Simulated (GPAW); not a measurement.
Crystal: TiSe2.

```
CELL_PARAMETERS angstrom
3.53600 0.00000 0.00000
-1.76800 3.06227 0.00000
0.00000 0.00000 6.00400
ATOMIC_POSITIONS crystal
Se 0.66667 0.33333 0.74480
Se 0.33333 0.66667 0.25520
Ti 0.00000 0.00000 0.00000
```

Base run:

| Property | Result |
| --- | --- |
| Program | GPAW 26.7.0 |
| Functional | PBE |
| Potentials or basis | GPAW PAW data sets (gpaw-data 1.2.1) |
| Cutoff | 500 eV |
| Basis | pw |
| k mesh | 7 × 7 × 4 |
| Occupations | fermi-dirac, width 0.01 eV |
| Spin | no spin polarisation |
| Hubbard terms | Ti d U = 8 eV |

Its results: band gap on the k mesh 0.64 eV, indirect (least direct gap 1.32 eV); pressure 7.4 GPa; largest force 0.343 eV/Å.

Task: The run is repeated on the same cell with these changes: hubbard terms from Ti d U = 8 eV to Ti d U = 3 eV. What comes out?

Result: Band gap on the k mesh none (metal or under the smearing width); pressure 3.5 GPa; largest force 0.185 eV/Å.

Caveats: the cutoff is short for stress and forces, so pressures can be off by a GPa or more; this functional lacks dispersion, which binds the layers, so the pressure and a relaxed spacing across them are unreliable; an odd mesh through Γ misses points on the zone boundary, where band edges often lie (some runs); U without spin polarisation on a metal has little footing (some runs).

Cost: of two timed runs behind this (PBE+U single point; inputs of 3 atoms), the shorter took 23 s of wall time and the longer 32 s, on one thread of Arm Neoverse N1 or Arm Neoverse V1. The hosts were shared, so the times are rough.
